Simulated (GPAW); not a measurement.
Set up this calculation in GPAW 26.7.0, as an ASE script.

```yaml
Task: equation of state
Functional: r2SCAN
Dispersion: D4
Potentials_or_basis: GPAW PAW data sets (gpaw-data 1.2.1)
Cutoff: 800 eV
Basis: pw
k_mesh: 10 × 10 × 10
Occupations: fermi-dirac, width 0.05 eV
Spin: no spin polarisation
Maxiter: 150
Eos_scales: "[0.94, 0.96, 0.98, 1.0, 1.02, 1.04, 1.06]"
```

The structure of BP lies in BP.cif:

```cif
data_BP
_cell_length_a 4.53800000
_cell_length_b 4.53800000
_cell_length_c 4.53800000
_cell_angle_alpha 90.00000000
_cell_angle_beta 90.00000000
_cell_angle_gamma 90.00000000
_space_group_name_H-M_alt 'F-43m'
_space_group_name_Hall 'F -4 2 3'
_space_group_IT_number 216
loop_
_space_group_symop_operation_xyz
'x,y,z'
'y,-x,-z'
'-x,-y,z'
'-y,x,-z'
'x,-y,-z'
'y,x,z'
'-x,y,-z'
'-y,-x,z'
'z,x,y'
'-z,y,-x'
'z,-x,-y'
'-z,-y,x'
'-z,x,-y'
'z,y,x'
'-z,-x,y'
'z,-y,-x'
'y,z,x'
'-x,-z,y'
'-y,z,-x'
'x,-z,-y'
'-y,-z,x'
'x,z,y'
'y,-z,-x'
'-x,z,-y'
'x,y+1/2,z+1/2'
'y,-x+1/2,-z+1/2'
'-x,-y+1/2,z+1/2'
'-y,x+1/2,-z+1/2'
'x,-y+1/2,-z+1/2'
'y,x+1/2,z+1/2'
'-x,y+1/2,-z+1/2'
'-y,-x+1/2,z+1/2'
'z,x+1/2,y+1/2'
'-z,y+1/2,-x+1/2'
'z,-x+1/2,-y+1/2'
'-z,-y+1/2,x+1/2'
'-z,x+1/2,-y+1/2'
'z,y+1/2,x+1/2'
'-z,-x+1/2,y+1/2'
'z,-y+1/2,-x+1/2'
'y,z+1/2,x+1/2'
'-x,-z+1/2,y+1/2'
'-y,z+1/2,-x+1/2'
'x,-z+1/2,-y+1/2'
'-y,-z+1/2,x+1/2'
'x,z+1/2,y+1/2'
'y,-z+1/2,-x+1/2'
'-x,z+1/2,-y+1/2'
'x+1/2,y,z+1/2'
'y+1/2,-x,-z+1/2'
'-x+1/2,-y,z+1/2'
'-y+1/2,x,-z+1/2'
'x+1/2,-y,-z+1/2'
'y+1/2,x,z+1/2'
'-x+1/2,y,-z+1/2'
'-y+1/2,-x,z+1/2'
'z+1/2,x,y+1/2'
'-z+1/2,y,-x+1/2'
'z+1/2,-x,-y+1/2'
'-z+1/2,-y,x+1/2'
'-z+1/2,x,-y+1/2'
'z+1/2,y,x+1/2'
'-z+1/2,-x,y+1/2'
'z+1/2,-y,-x+1/2'
'y+1/2,z,x+1/2'
'-x+1/2,-z,y+1/2'
'-y+1/2,z,-x+1/2'
'x+1/2,-z,-y+1/2'
'-y+1/2,-z,x+1/2'
'x+1/2,z,y+1/2'
'y+1/2,-z,-x+1/2'
'-x+1/2,z,-y+1/2'
'x+1/2,y+1/2,z'
'y+1/2,-x+1/2,-z'
'-x+1/2,-y+1/2,z'
'-y+1/2,x+1/2,-z'
'x+1/2,-y+1/2,-z'
'y+1/2,x+1/2,z'
'-x+1/2,y+1/2,-z'
'-y+1/2,-x+1/2,z'
'z+1/2,x+1/2,y'
'-z+1/2,y+1/2,-x'
'z+1/2,-x+1/2,-y'
'-z+1/2,-y+1/2,x'
'-z+1/2,x+1/2,-y'
'z+1/2,y+1/2,x'
'-z+1/2,-x+1/2,y'
'z+1/2,-y+1/2,-x'
'y+1/2,z+1/2,x'
'-x+1/2,-z+1/2,y'
'-y+1/2,z+1/2,-x'
'x+1/2,-z+1/2,-y'
'-y+1/2,-z+1/2,x'
'x+1/2,z+1/2,y'
'y+1/2,-z+1/2,-x'
'-x+1/2,z+1/2,-y'
loop_
_atom_site_label
_atom_site_type_symbol
_atom_site_symmetry_multiplicity
_atom_site_Wyckoff_symbol
_atom_site_fract_x
_atom_site_fract_y
_atom_site_fract_z
_atom_site_occupancy
P1 P 4 c 0.2500000000 0.2500000000 0.2500000000 1
B1 B 4 a 0.0000000000 0.0000000000 0.0000000000 1
```

One way to write it, as run:

run.py

```python
import spglib
from ase import Atoms
from ase.calculators.mixing import SumCalculator
from ase.eos import EquationOfState
from ase.io import Trajectory, read
from ase.units import GPa
from dftd4.ase import DFTD4
from gpaw import GPAW, PW

atoms = read('BP.cif')
cell, positions, numbers = spglib.find_primitive(
    (atoms.cell[:], atoms.get_scaled_positions(), atoms.numbers), symprec=1e-4)
atoms = Atoms(numbers, cell=cell, scaled_positions=positions, pbc=True)

traj = Trajectory('eos.traj', 'w')
volumes, energies = [], []
for x in [0.94, 0.96, 0.98, 1.0, 1.02, 1.04, 1.06]:
    a = atoms.copy()
    a.set_cell(atoms.cell * x**(1 / 3), scale_atoms=True)
    calc = GPAW(mode=PW(800),
                xc='MGGA_X_R2SCAN+MGGA_C_R2SCAN',
                kpts={'size': (10, 10, 10), 'gamma': True},
                occupations={'name': 'fermi-dirac', 'width': 0.05},
                nbands=11,
                convergence={'density': 1e-05, 'energy': 1e-05},
                maxiter=150,
                txt=f'eos-{x:.2f}.txt')
    a.calc = SumCalculator([calc, DFTD4(method='r2scan')])
    energies.append(a.get_potential_energy())
    volumes.append(a.get_volume())
    p = -a.get_stress()[:3].mean() / GPa
    calc.write(f'eos-{x:.2f}.gpw')
    traj.write(a)
    print(f'{x:.2f} {volumes[-1]:10.4f} A^3 {energies[-1]:14.6f} eV {p:9.3f} GPa', flush=True)

v0, e0, B = EquationOfState(volumes, energies, eos='birchmurnaghan').fit()
print(f'V0 = {v0:.4f} A^3, E0 = {e0:.6f} eV, B0 = {B / GPa:.2f} GPa')
```

Potentials or basis: GPAW PAW data sets (gpaw-data 1.2.1), pw.

The run is started by

```sh
$ OMP_NUM_THREADS=1 python run.py
```

Results of the run:

```yaml
Equilibrium_volume: "11.57 Å³/atom (rough: see the caveat)"
Bulk_modulus: 172 GPa (rough)
```

Caveat: the PAW data sets were made with another functional, which shifts forces and pressure a little.

Run time: 5.8 min on 1 thread of Arm Neoverse V1, with other jobs on the host, peak memory 0.51 GiB.
